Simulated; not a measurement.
**ThSiO4**

Method: PBE, scalar-relativistic; no spin polarisation; PAW, 420 eV, 4×4×4 k-mesh, Gaussian smearing of 0.05 eV. The datasets are the program's generated set soft_2.

```
CELL_PARAMETERS angstrom
6.55065 0.00000 0.02018
0.00000 7.02336 0.00000
-4.76965 0.00000 6.59583
ATOMIC_POSITIONS crystal
Th 0.81197 0.15288 0.71570
Th 0.18803 0.65288 0.78430
Th 0.18803 0.84712 0.28430
Th 0.81197 0.34712 0.21570
Si 0.30891 0.16143 0.69822
Si 0.69109 0.66143 0.80178
Si 0.69109 0.83857 0.30178
Si 0.30891 0.33857 0.19822
O 0.10786 0.33940 0.61162
O 0.89214 0.83940 0.88838
O 0.89214 0.66060 0.38838
O 0.10786 0.16060 0.11162
O 0.34852 0.10326 0.52298
O 0.65148 0.60326 0.97702
O 0.65148 0.89674 0.47702
O 0.34852 0.39674 0.02298
O 0.60086 0.21231 0.88080
O 0.39914 0.71231 0.61920
O 0.39914 0.78769 0.11920
O 0.60086 0.28769 0.38080
O 0.82693 0.49709 0.75266
O 0.17307 0.99709 0.74734
O 0.17307 0.50291 0.24734
O 0.82693 0.00291 0.25266
```

The chain of runs began from a cell as deposited in COD, expanded in volume.

The cell has space group P2_1/c (read at 0.01 Å). In it the stress is 0.01, 0.01, 0.03, 0.00, 0.00, 0.00 GPa and the largest force component 0.004 eV/Å. Each change below starts from this cell, without further relaxation. Stress is in GPa, positive in compression, in the order xx, yy, zz, yz, xz, xy; energies are counted from the cell above.

**Question.** What happens when atom 1 (Th) is moved by 0.02 Å along y?

**Answer.** The energy changes by 3.0 meV per cell, and the force on it along the shift is -0.293 eV/Å (−F/u = 14.65 eV/Å²). Stress: -0.01, 0.00, 0.00, -0.02, -0.02, 0.01.
```
atom  Fx (eV/Å)      Fy      Fz
 Th1      0.029  -0.293  -0.022
 Th2      0.016   0.100   0.003
 Th3      0.027   0.016  -0.006
 Th4      0.020   0.001   0.001
 Si5     -0.010  -0.069  -0.006
 Si6     -0.018   0.135   0.021
 Si7     -0.040   0.026   0.039
 Si8     -0.023   0.001  -0.004
  O9     -0.020   0.015  -0.001
 O10     -0.002  -0.020  -0.002
 O11      0.008  -0.020   0.001
 O12      0.006   0.031  -0.006
 O13      0.004   0.038   0.007
 O14      0.000  -0.020   0.002
 O15     -0.002   0.032   0.011
 O16     -0.011  -0.013  -0.006
 O17      0.009   0.031   0.008
 O18     -0.004  -0.025   0.002
 O19      0.006  -0.016  -0.021
 O20     -0.001   0.022  -0.002
 O21     -0.004  -0.005  -0.012
 O22     -0.002   0.027   0.003
 O23      0.004  -0.011   0.002
 O24      0.009   0.018  -0.010
```
In a harmonic crystal the energy would rise by −½F·u = ½ × 14.65 × 0.02² eV = 2.9 meV, which matches.

**Question.** What happens when atom 22 (O) is moved by 0.20 Å along y?

**Answer.** The energy changes by 477.0 meV per cell, and the force on it along the shift is -5.041 eV/Å (−F/u = 25.21 eV/Å²). Stress: 2.04, 2.39, -0.06, -1.06, -0.47, 1.86. The gap on the mesh goes from 4.70 eV to 4.59 eV.
```
atom  Fx (eV/Å)      Fy      Fz
 Th1     -0.104   0.335   0.008
 Th2     -0.010  -0.312  -0.026
 Th3     -0.041   0.117  -0.007
 Th4      0.012  -0.114   0.081
 Si5      3.151   3.399  -0.892
 Si6      0.053  -0.069   0.038
 Si7      0.054   0.059  -0.008
 Si8      0.010  -0.045   0.014
  O9      0.124   1.189  -0.381
 O10      0.098  -0.034  -0.019
 O11     -0.016   0.105   0.067
 O12      0.009  -0.019   0.036
 O13      0.036  -0.125  -0.100
 O14     -0.060   0.092  -0.064
 O15      0.114  -0.088   0.025
 O16     -0.004   0.214  -0.076
 O17      0.237   0.088   0.103
 O18     -0.143   0.077   0.057
 O19      0.024   0.021  -0.193
 O20     -0.018   0.019  -0.060
 O21      0.061   0.152   0.007
 O22     -3.573  -5.041   1.379
 O23      0.002   0.061   0.000
 O24     -0.017  -0.079   0.010
```
In a harmonic crystal the energy would rise by −½F·u = ½ × 25.21 × 0.20² eV = 504.1 meV, close to the run's value; the rest is anharmonic or numerical.

**Question.** What stress follows from an engineering strain of 3 % in xz, atoms carried along?

**Answer.** 0.24, 0.23, 0.01, 0.00, -3.42, 0.00 GPa; the energy changes by 97.4 meV per cell. The gap on the mesh goes from 4.70 eV to 4.72 eV.
```
atom  Fx (eV/Å)      Fy      Fz
 Th1      0.003  -0.049  -0.068
 Th2     -0.003  -0.049   0.068
 Th3     -0.003   0.049   0.068
 Th4      0.003   0.049  -0.068
 Si5     -0.052   0.399   0.478
 Si6      0.052   0.399  -0.478
 Si7      0.052  -0.399  -0.478
 Si8     -0.052  -0.399   0.478
  O9      0.062  -0.136   0.084
 O10     -0.062  -0.136  -0.084
 O11     -0.062   0.136  -0.084
 O12      0.062   0.136   0.084
 O13      0.384  -0.142  -0.369
 O14     -0.384  -0.142   0.369
 O15     -0.384   0.142   0.369
 O16      0.384   0.142  -0.369
 O17     -0.331  -0.104  -0.344
 O18      0.331  -0.104   0.344
 O19      0.331   0.104   0.344
 O20     -0.331   0.104  -0.344
 O21      0.147  -0.072  -0.075
 O22     -0.147  -0.072   0.075
 O23     -0.147   0.072   0.075
 O24      0.147   0.072  -0.075
```
The change of the stress over the strain gives a clamped-atom stiffness of about 114 GPa for this component.
In a harmonic crystal the energy would rise by V(½Cε² − σ₀ε), with σ₀ the stress of the unstrained cell, = 97.2 meV, which matches.

**Question.** What stress follows from an engineering strain of -2 % in xy, atoms carried along?

**Answer.** 0.08, 0.08, 0.05, -0.13, -0.01, 2.31 GPa; the energy changes by 43.9 meV per cell.
| atom | Fx (eV/Å) | Fy | Fz |
| --- | --- | --- | --- |
| Th1 | 0.041 | -0.028 | 0.019 |
| Th2 | 0.044 | 0.026 | 0.018 |
| Th3 | -0.041 | 0.028 | -0.019 |
| Th4 | -0.044 | -0.026 | -0.018 |
| Si5 | 0.093 | 0.345 | -0.281 |
| Si6 | 0.054 | -0.343 | -0.285 |
| Si7 | -0.093 | -0.345 | 0.281 |
| Si8 | -0.054 | 0.343 | 0.285 |
| O9 | 0.177 | -0.242 | 0.084 |
| O10 | 0.195 | 0.263 | 0.101 |
| O11 | -0.177 | 0.242 | -0.084 |
| O12 | -0.195 | -0.263 | -0.101 |
| O13 | -0.037 | 0.055 | 0.078 |
| O14 | -0.038 | -0.053 | 0.088 |
| O15 | 0.037 | -0.055 | -0.078 |
| O16 | 0.038 | 0.053 | -0.088 |
| O17 | 0.082 | 0.065 | 0.087 |
| O18 | 0.079 | -0.063 | 0.077 |
| O19 | -0.082 | -0.065 | -0.087 |
| O20 | -0.079 | 0.063 | -0.077 |
| O21 | -0.242 | 0.237 | 0.040 |
| O22 | -0.273 | -0.274 | 0.055 |
| O23 | 0.242 | -0.237 | -0.040 |
| O24 | 0.273 | 0.274 | -0.055 |
The change of the stress over the strain gives a clamped-atom stiffness of about 116 GPa for this component.
In a harmonic crystal the energy would rise by V(½Cε² − σ₀ε), with σ₀ the stress of the unstrained cell, = 43.9 meV, which matches.

**Question.** All atoms and the cell are disturbed at random:
```xyz
24
Lattice="6.5834 -0.0878 -0.0064 -0.0942 7.0563 0.0122 -4.8204 0.0754 6.6570" Properties=species:S:1:pos:R:3 pbc="T T T"
Th    1.8718    1.0748    4.7911
Th   -2.6131    4.7316    5.1415
Th   -0.2587    6.0489    1.8841
Th    4.3157    2.4274    1.5256
Si   -1.3731    1.0856    4.6627
Si    0.6476    4.5253    5.3575
Si    3.0332    5.8681    1.9542
Si    0.9382    2.4784    1.3216
O    -2.2613    2.3981    4.0444
O     1.5863    5.8672    5.9507
O     3.9642    4.6679    2.5615
O     0.2235    1.1587    0.7705
O    -0.2281    0.7170    3.5254
O    -0.4514    4.2643    6.5052
O     1.8198    6.3768    3.2242
O     2.2188    2.7237    0.1919
O    -0.4534    1.5727    5.8700
O    -0.4481    5.0535    4.1298
O     1.9257    5.4909    0.8317
O     2.1184    1.9924    2.5031
O     1.8101    3.5516    5.0582
O    -2.5348    7.0025    4.9043
O    -0.0064    3.4953    1.5709
O     4.1806   -0.0453    1.6742
```
Give the energy change, the stress and the forces.

**Answer.** 3152.8 meV per cell; stress 2.04, 6.59, -5.72, 1.59, -1.35, -1.08 GPa. The gap on the mesh goes from 4.70 eV to 4.08 eV.
```tsv
atom	Fx (eV/Å)	Fy	Fz
Th1	-0.135	-0.648	-0.871
Th2	0.415	-1.497	1.465
Th3	1.100	0.022	0.105
Th4	-2.494	-0.652	-0.908
Si5	0.778	2.758	-1.182
Si6	-2.149	5.136	-0.248
Si7	-3.383	0.185	1.955
Si8	13.019	-8.522	-1.850
O9	0.072	-0.664	0.118
O10	-0.911	-0.372	-0.447
O11	0.075	-0.509	0.275
O12	-1.785	-1.609	-0.733
O13	-0.341	0.216	-0.016
O14	-0.207	-0.241	0.679
O15	1.881	-1.106	-1.805
O16	-1.391	0.861	0.070
O17	1.809	-0.261	0.866
O18	1.002	-0.978	0.791
O19	0.350	0.089	-0.208
O20	-1.043	0.725	0.403
O21	1.627	-2.889	-1.033
O22	-1.363	-0.709	0.433
O23	-8.464	9.142	2.633
O24	1.540	1.523	-0.491
```

Kohn–Sham gaps of semilocal functionals lie under measured ones, often by a third or more. For elements this heavy, spin–orbit coupling would shift levels and gaps; it isn't included here.

The responses show stiff SiO4 units in a softer thorium–oxygen framework. Moving O22 shortens its bond to Si5, and most of the reaction force falls on that silicon, as expected for a strong, directional Si–O bond with considerable covalent character. The harmonic estimate from the final force, 504.1 meV, exceeds the computed 477.0 meV, which suggests that the bond stiffens as it is compressed. The displaced Th1 meets a smaller restoring constant, 14.65 against 25.21 eV/Å², with the reaction spread over several neighbours; this fits its more ionic bonding, though each value samples one direction and the shifts differ in size.

In the random structure the largest forces, on Si8 and O23, are nearly opposite and push apart a strongly shortened Si–O pair. That contact probably accounts for much of the energy cost. Both shears leave sizeable forces on Si and O, so internal relaxation should lower the stiffnesses of 114 and 116 GPa. The restoring forces found here do not establish dynamical stability, which requires the full phonon spectrum.

Cost: 6 timed runs behind this (PBE single point; inputs of 24 atoms) needed 20 s to 2.3 min of wall time each (median 30 s), on 8 threads of Arm Neoverse N1. Launch command: `dft run input.yaml --threads 8 --pin off --max-ram 14336MiB --backend cpu --events-out ev --progress --plain --runs-dir out`. The hosts were shared with other jobs. The program was a development build.
